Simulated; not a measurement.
# Does relaxation matter for the field gradients of La3Si2S8I?

Start: a refined structure from the COD.

```cif
data_La3Si2S8I
_symmetry_space_group_name_H-M 'C2/c'
_symmetry_Int_Tables_number 15
_cell_length_a 16.1100
_cell_length_b 7.9175
_cell_length_c 10.9310
_cell_angle_alpha 90.000
_cell_angle_beta 97.940
_cell_angle_gamma 90.000
loop_
_atom_site_label
_atom_site_type_symbol
_atom_site_symmetry_multiplicity
_atom_site_Wyckoff_symbol
_atom_site_fract_x
_atom_site_fract_y
_atom_site_fract_z
La1 La 8 f 0.1965 0.1195 0.1799
La5 La 4 e 0.5000 0.0947 0.2500
Si Si 8 f 0.6597 0.9626 0.5295
S11 S 8 f 0.6450 0.7568 0.6465
S15 S 8 f 0.7806 0.0690 0.5854
S19 S 8 f 0.5684 0.1521 0.5423
S23 S 8 f 0.6504 0.8987 0.3409
I I 4 e 0.5000 0.4843 0.7500
```

One atom of each set is listed; the run and its k-mesh use a cell of 28 atoms with edges of 8.98, 8.98, 10.93 Å.

Method: Kohn–Sham DFT, PBE, plane waves and PAW, scalar-relativistic, 420 eV cutoff, Γ-centred 4×4×3 k-points, Fermi–Dirac smearing 0.02 eV.

The largest force at the start is 0.26 eV/Å. Relaxing the ions at fixed cell moves them by 0.024 Å at most (atom 2, La) and 0.016 Å rms.

```
site  moved (Å)                 first shell before                  first shell after  V_zz before (10²¹ V/m²)  η before
 La1      0.024  8 S at 2.95–3.12 Å, 1 I at 3.46 Å  8 S at 2.95–3.11 Å, 1 I at 3.48 Å                    -7.00      0.92
 La5      0.007  8 S at 2.93–3.30 Å, 1 I at 3.33 Å  8 S at 2.92–3.28 Å, 1 I at 3.32 Å                   -10.76      0.27
  Si      0.010                 4 S at 2.10–2.13 Å                 4 S at 2.12–2.14 Å                    -0.82      0.40
 S11      0.019                     1 Si at 2.10 Å                     1 Si at 2.12 Å                     9.34      0.18
 S15      0.015                     1 Si at 2.13 Å                     1 Si at 2.14 Å                     7.67      0.38
 S19      0.019                     1 Si at 2.12 Å                     1 Si at 2.12 Å                     8.83      0.27
 S23      0.008                     1 Si at 2.11 Å                     1 Si at 2.12 Å                     8.71      0.17
   I      0.017                3 La at 3.33–3.46 Å                3 La at 3.32–3.48 Å                    -21.3      0.46
```

(1) How do the gradients change?

## Answers

(1) 

```tsv
site	V_zz after	η after	change of V_zz
La1	-6.86	0.88	+0.14
La5	-11.01	0.38	-0.25
Si	-0.86	0.43	-0.04
S11	9.68	0.18	+0.34
S15	7.96	0.36	+0.29
S19	9.11	0.25	+0.28
S23	9.08	0.16	+0.37
I	-21.4	0.42	-0.07
```

The largest change of V_zz is on S23, from 8.71 to 9.08. The whole tensor moves most on La5, by 0.77 along its most changed direction. In per cent, |V_zz| changes by -2 to +2 on La, +5 on Si, +3 to +4 on S, 0 on I (all sites that start above 0.5).

Without spin–orbit coupling the gradients at and beside I can be off by some per cent, at some sites by more.

Of two timed runs behind this (inputs of 28 atoms), the shorter took 2.1 min of wall time and the longer 5.2 min, on one thread of Intel Xeon Platinum 8488C (Sapphire Rapids). Launch command: `dft run input.yaml --threads 1 --pin off --max-ram 3072MiB --backend cpu --events-out ev --progress --plain --runs-dir out`. The hosts were shared, and the program was a development build.
